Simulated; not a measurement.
# Relaxing Sb2Au

The calculation used DFT PBEsol, scalar-relativistic, plane waves, PAW. Settings: 420 eV cutoff, 8×8×6 k-mesh, Gaussian smearing of 0.10 eV, no spin polarisation.

What was changed: biaxial strain in the a-b plane, c and atoms relaxed: +4.0 %.

Spin–orbit coupling is left out, which can shift energies with elements as heavy as these.

Command:

```bash
dft run input.yaml --threads 1 --pin off --max-ram 2560MiB --backend cpu --events-out ev --progress --plain --runs-dir out
```

Input:

```yaml
crystal:
  lattice:
    - [3.5231362752, 3.5231362752, 0.0]
    - [-3.5231362752, 3.5231362752, 0.0]
    - [0.0, 0.0, 6.6126557781]
  atoms:
    - { symbol: Sb, position: [0.0, 0.5, 0.75] }
    - { symbol: Sb, position: [0.5, 0.0, 0.75] }
    - { symbol: Sb, position: [0.5, 0.0, 0.25] }
    - { symbol: Sb, position: [0.0, 0.5, 0.25] }
    - { symbol: Au, position: [0.0, 0.0, 0.0] }
    - { symbol: Au, position: [0.5, 0.5, 0.5] }
basis:
  ecutwfc: 420
kpoints:
  mp_grid: { grid: [8, 8, 6] }
hamiltonian:
  xc: pbesol
scf:
  occupations: { method: gaussian, width: 0.1 }
output:
  forces: true
  stress: true
  eigenvalues: true
relax:
  adjacent_minimum: "off"
  f_tol: 0.008
  max_steps: 40
  cell: { stress_tol: 0.015, fix: [a, b, gamma] }
```

F is the free energy. Steps run on the plane waves of an earlier cell, but the last one, and at times one on the way, on a freshly chosen basis, so a repeated geometry can differ a little in energy. The held parts of the cell keep their stress, so P needn't end at zero.

Steps:

```csv
step,F − F(1) (eV),largest force component (eV/Å),V (Å³/atom),P (GPa)
1,0.0000,0.000,27.360,-3.96
2,-0.0304,0.000,26.322,-1.16
3,-0.0396,0.000,26.708,-2.30
4,-0.0400,0.000,26.656,-2.15
5,-0.0400,0.000,26.652,-2.14
6,-0.0390,0.000,26.652,-2.14
```

Relaxed structure:

```
CELL_PARAMETERS angstrom
3.52314 3.52314 0.00000
-3.52314 3.52314 0.00000
0.00000 0.00000 6.44165
ATOMIC_POSITIONS crystal
Sb 0.00000 0.50000 0.75000
Sb 0.50000 0.00000 0.75000
Sb 0.50000 0.00000 0.25000
Sb 0.00000 0.50000 0.25000
Au 0.00000 0.00000 0.00000
Au 0.50000 0.50000 0.50000
```

Symmetry: I4/mmm, No. 139, tetragonal system. Conventional cell: a = 4.982 Å, b = 4.982 Å, c = 6.442 Å, α = 90.00°, β = 90.00°, γ = 90.00°. Sb (site symmetry -4m2) has 4 Au at 2.97 Å and 2 Sb at 3.22 Å as nearest neighbours. Around Au (site symmetry 4/mmm) lie 8 Sb at 2.97 Å.

The run converged. It took 4.3 min on 1 thread of Arm Neoverse V1, with other jobs on the host, peak memory 0.67 GiB.